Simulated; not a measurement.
Crystal: CrB2.

```
Cr B
1.0
     2.97000    0.00000    0.00000
    -1.48500    2.57210    0.00000
     0.00000    0.00000    3.07000
Cr B
1 2
Direct
  0.00000 0.00000 0.00000
  0.66667 0.33333 0.50000
  0.33333 0.66667 0.50000
```

Program: an electronic-structure code. Alike in all runs: task single point; level PBE; potentials or basis built-in PAW; cell as given; cutoff (eV) 420; smearing fermi-dirac 0.05 eV.

Task: Order these runs on this cell by their pressure, lowest first.
A. spin collinear, ferromagnetic start; fixed moment (μB) 1.5; k mesh 9 × 9 × 7
B. spin collinear, random start; k mesh 10 × 10 × 9
C. spin collinear, program default start; fixed moment (μB) 0.0; k mesh 9 × 9 × 7
D. spin collinear, ferromagnetic start; fixed moment (μB) 2.2; k mesh 9 × 9 × 7
E. spin collinear, ferromagnetic start; fixed moment (μB) 0.8; k mesh 9 × 9 × 7

Result: C (-8.7 GPa), E (-6.5 GPa), B (-4.4 GPa), A (-2.4 GPa), D (5.4 GPa).

Caveats: the total moment is fixed, so each spin has its own Fermi level (some runs); a cell with one magnetic atom can't hold antiferromagnetic order, which such compounds often take (some runs); the thresholds are loose for stress (some runs).

Cost: 5 timed runs behind this (PBE single point; inputs of 3 atoms) took 0.67 to 2.6 s of wall time each (median 1.6 s), on 2 threads of Arm Neoverse V2. Launch command: `dft run input.yaml --threads 2 --pin off --max-ram 5632MiB --backend cpu --events-out ev --progress --plain --runs-dir out`. The hosts were shared with other jobs. The program was a development build.
